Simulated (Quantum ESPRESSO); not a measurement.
## Li2TiO3 under changes of volume

One of the cells (8.566 Å³/atom); the others are scaled copies at fixed shape and fractional positions:

```xyz
12
Lattice="2.5710 -4.2808 0.0000 2.5710 4.2808 0.0000 -1.8803 0.0000 4.6698" Properties=species:S:1:pos:R:3 pbc="T T T"
Ti    1.1608   -0.7671    3.5023
Ti    2.1010    0.7671    1.1674
O     1.2855    2.1404    0.0000
O     3.7011    0.6376    0.0523
O     0.3454   -2.1404    2.3349
O    -0.4393   -0.6376    4.6175
O     0.5009    0.6376    2.2826
O     2.7610   -0.6376    2.3872
Li    1.1608    2.1941    3.5023
Li    1.1608   -3.5909    3.5023
Li    2.1010   -2.1941    1.1674
Li    2.1010    3.5909    1.1674
```

The cell comes from a database or a generator and needn't be the stable form of this composition.

* Program: Quantum ESPRESSO 7.5
* Functional: PBE
* Potentials or basis: SSSP 1.3 efficiency PBE
* Cutoff: 748 eV
* Density cutoff: 5987 eV
* k mesh: 7 × 7 × 6
* Occupations: fermi-dirac, width 0.05 eV
* Spin: no spin polarisation

| volume (Å³/atom) | energy over the lowest point (meV/atom) | pressure (GPa) | gap on the mesh (eV) | largest force (eV/Å) |
| --- | --- | --- | --- | --- |
| 8.052 | 36.07 | 17.3 | 2.69 | 0.876 |
| 8.223 | ? | ? | ? | ? |
| 8.395 | 8.94 | 7.9 | 2.60 | 0.320 |
| 8.566 | 2.43 | 3.9 | 2.55 | 0.076 |
| 8.737 | 0.00 | 0.3 | 2.51 | 0.156 |
| 8.909 | 1.27 | -3.0 | 2.46 | 0.366 |
| 9.080 | 5.87 | -5.9 | 2.42 | 0.561 |

Problem. What does the run at 8.223 Å³/atom give?

Solution. Energy over the lowest point 20.00 meV/atom; pressure 12.4 GPa; gap on the mesh 2.65 eV; largest force 0.587 eV/Å.

Worked out: A Birch-Murnaghan fit of order 3 (a polynomial in V^(-2/3)) to the other rows has its minimum at 8.76 Å³/atom with B0 = V·E''(V) = 174 GPa and B' = 4.1 at fixed shape and positions, which overstates the stiffness. It gives 20.03 meV/atom at 8.223 Å³/atom, against the run's 20.00, and -dE/dV = 12.6 GPa, against 12.4. A straight line through the other rows of the gap, of slope -2.26 eV per unit of ln V, gives 2.64 eV, against the run's 2.65.

Energies are extrapolated to zero smearing.

Caveats: an odd mesh through Γ misses points on the zone boundary, where band edges often lie.

Timing: 7 timed runs behind this (PBE single point; inputs of 12 atoms) took 2.5 to 3.1 min of wall time each (median 2.7 min), on 2 MPI ranks of Intel Xeon 6975P-C (Granite Rapids). Launch command: `OMP_NUM_THREADS=1 mpirun -n 2 pw.x -nk 2 -in pw.in > pw.out`. The hosts were shared, so the times are rough.
